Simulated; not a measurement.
# GdCo3B2 (P6/mmm): zero-pressure volume and bulk modulus with PBE + D3(BJ)

One table from this session's results is given with a row withheld; the runs are named, their logs left out.

Program: an electronic-structure code. Level of theory: DFT PBE + D3(BJ) with U = 6 eV on Gd 4f, scalar-relativistic, plane waves, PAW. These are calculated values, not measurements.

2 further runs of the same task are left out: 2 set aside as unsound or not needed.

**The starting structure**

It takes space group P6/mmm (No. 191, hexagonal). Conventional cell: a = 5.049 Å, b = 5.049 Å, c = 3.031 Å, α = 90.00°, β = 90.00°, γ = 120.00°. Gd (site symmetry 6/mmm) has 6 B at 2.91 Å and 12 Co at 2.94 Å and 2 Gd at 3.03 Å as nearest neighbours. Co (site symmetry mmm) has 4 B at 2.10 Å as nearest neighbours. B (site symmetry -6m2) is surrounded by 6 Co at 2.10 Å and 3 Gd at 2.91 Å.

Coordinates:

```
Gd Co B
1.0
     5.04860    0.00000    0.00000
    -2.52430    4.37222    0.00000
     0.00000    0.00000    3.03145
Gd Co B
1 3 2
Cartesian
  0.0000 0.0000 0.0000
  2.5243 0.0000 1.5157
  1.2622 2.1861 1.5157
  -1.2622 2.1861 1.5157
  0.0000 2.9148 0.0000
  2.5243 1.4574 0.0000
```

At PBE+U (U_eff = 6 eV on Gd 4f), an earlier run found -2.04 GPa for this cell of 11.152 Å³/atom (6×6×8 mesh), no gap, moments in the atoms' spheres Gd 7.06; Co -0.12 μB.

The first run:

File input.yaml:

```yaml
crystal:
  lattice:
    - [5.0486014147, 0.0, 0.0]
    - [-2.5243007074, 4.3722170787, 0.0]
    - [0.0, 0.0, 3.031447367]
  atoms:
    - { symbol: Gd, position: [0.0, 0.0, 0.0], spin: 7.76 }
    - { symbol: Co, position: [0.5, 0.0, 0.5], spin: -0.13 }
    - { symbol: Co, position: [0.5, 0.5, 0.5], spin: -0.13 }
    - { symbol: Co, position: [0.0, 0.5, 0.5], spin: -0.13 }
    - { symbol: B, position: [0.3333333333, 0.6666666667, 0.0] }
    - { symbol: B, position: [0.6666666667, 0.3333333333, 0.0] }
basis:
  ecutwfc: 420
  ecutrho_ratio: 4
kpoints:
  mp_grid: { grid: [6, 6, 8] }
hamiltonian:
  xc: pbe
  dispersion: d3bj
  hubbard: { sites: [{ species: Gd, l: f, u_eff: 6.0 }] }
scf:
  occupations: { method: gaussian, width: 0.05 }
  lower_state_search: "off"
output:
  forces: true
  stress: true
  eigenvalues: true
  populations: true
magnetization:
  spin_polarized: true
relax:
  f_tol: 0.02
  max_steps: 40
  cell: { stress_tol: 0.2, fix: [volume] }
checkpoint:
  read: start.run
  write: ck
  compress: false
  write_wavefunctions: false
  write_every: 100000
```

start.run holds the state of a PBE+U run on this cell.

The run is started by

```
dft run input.yaml --threads 8 --pin off --max-ram 12288MiB --backend cpu --events-out ev --progress --plain --runs-dir out
```

Among the steps run: At the given cell; Stepping to 10.557 Å³/atom; Stepping to 10.713 Å³/atom; Volume × 0.98 of the new zero; Volume × 1.02 of the new zero; Volume × 0.96 of the new zero; Volume × 1.04 of the new zero.

One of the session's tables, all rows but one given; the rest of the session is left out.

It belongs to the step «Energy and pressure against volume». 

```
volume (Å³/atom)  energy (meV/atom)  pressure (GPa)
          10.285              12.42            9.68
          10.499                  ?               ?
          10.713               0.00           -0.01
          10.928               2.84           -4.13
          11.142              10.91           -7.84
```

Q: Estimate the row for volume (Å³/atom) = 10.499 from the others.

Worked estimate for «energy (meV/atom)». A straight line through the neighbours (10.285, 12.42) and (10.713, 0.00) gives 12.42 + (0.00 − 12.42) × (10.499 − 10.285) / (10.713 − 10.285) = 6.21; a parabola fitted to 3 rows on both sides gives 3.20.

**Answer.** energy (meV/atom): 2.98; pressure (GPa): 4.58. In «energy (meV/atom)» the line misses by +3.23 and the parabola by +0.22.

To keep in mind: Warnings in the runs' records: filled band counts differ across k points.

Cost: 8 of the runs behind this (inputs of 6 atoms) took 4.4 to 12 s of wall time each (median 9.8 s), on 8 threads of Arm Neoverse V2. Among them: PBE+U fixed-volume relaxation, 11 s. The hosts were shared, and the program was a development build.
